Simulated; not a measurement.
**Energy ranking of MnMoN2 structures**

The calculation used DFT PBE, scalar-relativistic, plane waves, PAW. All cells share a 420 eV cutoff and Γ-centred k meshes spaced at most about 0.3 Å⁻¹ (about 0.25 or finer for metals, 2π included). Spin is collinear.

Energies over the elements count from the elements' standard structures at the same level (N₂ as a molecule), with no fitted energy shifts.

Temperature and zero-point effects are left out. The comparison covers the computed candidates alone. Another magnetic order may lie lower.

Invented guesses and database cells were relaxed alike, and ends that match in structure, energy and magnetic state were merged. ΔE counts from the first row. Coordination counts N atoms around Mn and Mo (those within 1.25 times the shortest such distance or 1.15 times the sum of covalent radii, 1.27 where that leaves under three; the shortest distance is added where it exceeds 1.18 times the sum of covalent radii). The ends were matched against large subsets of the Crystallography Open Database and the Materials Project, so a missing match doesn't prove that a structure is unreported.

```tsv
#	reached from	type and space group	atoms	Å³/atom	coordination	ΔE (meV/atom)	gap on mesh (eV)	moments	in databases
1	a Materials Project cell	P6_3/mmc (No. 194)	8	9.3	Mn 6, Mo 6	0	0.00	parallel, 2.2 μB	Materials Project
2	random cell	P4/mmm (No. 123)	4	16.5	Mn 8 from 3.2 Å, Mo 2	909	0.00	opposed, unequal moments (Mn +3.4, Mo -0.4 μB)	no match
3	random cell	Immm (No. 71)	4	13.2	Mn 2, Mo 4	1188	0.00	opposed, unequal moments (Mn +1.9, Mo -1.0 μB)	no match
4	random cell	I4/mmm (No. 139)	4	12.8	Mn 2, Mo 2	1207	0.00	parallel, 0.6 μB	no match
```

The lowest: Space group P6_3/mmc (No. 194), hexagonal, a = 2.850 Å, c = 10.632 Å. Mn has 6 N at 2.09 Å and 2 Mo at 2.66 Å; Mo is surrounded by 6 N at 2.14 Å and 2 Mn at 2.66 Å; N has 3 Mn at 2.09 Å and 3 Mo at 2.14 Å. Its energy over the elements is −0.35 eV/atom. It lies below the elements, which doesn't yet make it stable against other compounds or structures. Materials Project cells can be hypothetical, and an observed structure of this formula, if there is one, may be missing.

```xyz
8
Lattice="2.8499 0.0000 0.0000 -1.4250 2.4681 0.0000 0.0000 0.0000 10.6316" Properties=species:S:1:pos:R:3 pbc="T T T"
Mn    0.0000    0.0000    0.0000
Mn    0.0000    0.0000    5.3158
Mo    0.0000    0.0000    7.9737
Mo    0.0000    0.0000    2.6579
N     1.4250    0.8227    9.3462
N     0.0000    1.6454    4.0304
N     1.4250    0.8227    6.6012
N     0.0000    1.6454    1.2854
```

The second: Space group P4/mmm (No. 123), tetragonal, a = 3.593 Å, c = 5.106 Å. Mn has 4 Mo at 2.54 Å; Mo is surrounded by 2 N at 1.97 Å and 4 Mn at 2.54 Å; N has 1 N at 1.17 Å and 1 Mo at 1.97 Å. Counting N atoms around Mn and Mo, the first has Mn 6, Mo 6 and the second has Mn 8 from 3.2 Å, Mo 2. The second holds N–N pairs (shortest 1.17 Å); in the first the shortest N–N distance is 2.74 Å. Cells relaxed within their symmetry can be saddle points.

```
CELL_PARAMETERS angstrom
3.59281 0.00000 0.00000
0.00000 3.59281 0.00000
0.00000 0.00000 5.10631
ATOMIC_POSITIONS crystal
Mn 0.00000 0.00000 0.00000
Mo 0.50000 0.50000 0.00000
N 0.50000 0.50000 0.38504
N 0.50000 0.50000 0.61496
```

Some structure types and database cells were kept out of the candidates from the start, so a known form may be missing.
